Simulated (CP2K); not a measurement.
The system is Bi2SO2.

```
Bi S O
1.0
     3.87730    0.00000    0.00000
     0.00000   11.96369    0.00000
     0.00000    0.00000    3.84260
Bi S O
4 2 4
Direct
  0.08066 0.35612 0.00000
  0.91934 0.64388 0.00000
  0.58066 0.14388 0.50000
  0.41934 0.85612 0.50000
  0.50000 0.50000 0.50000
  0.00000 0.00000 0.00000
  0.05900 0.24911 0.50000
  0.94100 0.75089 0.50000
  0.55900 0.25089 0.00000
  0.44100 0.74911 0.00000
```

The cell comes from a database or a generator and needn't be the stable form of this composition.

Program: CP2K 2026.2. Alike in all runs: task band structure; no spin polarisation; cell as given; k mesh 7 × 3 × 7.

Order these runs on this cell by their band gap on the k mesh, lowest first.
A. level r2SCAN; potentials or basis POTENTIAL_UZH Bi GTH-SCAN-q5, S GTH-SCAN-q6, O GTH-SCAN-q6; TZVP-MOLOPT-SCAN-GTH basis; smearing fermi-dirac 0.0259 eV; NGRIDS 4; points a segment of the path (NPOINTS) 6; bands added on the path 2; CUTOFF of the grids 850 Ry
B. level LDA; potentials or basis GTH_POTENTIALS Bi GTH-PADE-q5, S GTH-PADE-q6, O GTH-PADE-q6; TZVP-MOLOPT-PBE-GTH basis; smearing fermi-dirac 0.05 eV; NGRIDS 5; points a segment of the path (NPOINTS) 10; bands added on the path 6; CUTOFF of the grids 600 Ry
C. level TB-mBJ; potentials or basis POTENTIAL_UZH Bi GTH-PBE-q5, S GTH-PBE-q6, O GTH-PBE-q6; TZVP-MOLOPT-PBE-GTH basis; smearing fermi-dirac 0.05 eV; NGRIDS 4; points a segment of the path (NPOINTS) 6; bands added on the path 4; CUTOFF of the grids 850 Ry

B (0.71 eV), A (1.00 eV), C (1.21 eV).

Caveats: spin-orbit coupling is left out, which as a rule narrows the gap of such compounds by several tenths of an eV; the basis of atomic orbitals isn't converged, which shifts pressures, moduli and gaps; this is a model potential without an energy functional, so only levels have meaning (some runs).

Wall-clock times with 10 atoms in the input: LDA band structure, 67 s; r2SCAN band structure, 4.3 min; TB-mBJ band structure, 4.8 min. They ran on 3 MPI ranks of Arm Neoverse N1. Launch command: `OMP_NUM_THREADS=1 mpirun -n 3 cp2k.psmp -i bi2so2_bands.inp -o bi2so2_bands.out`. This isn't a like-for-like benchmark. The hosts were shared with other jobs.
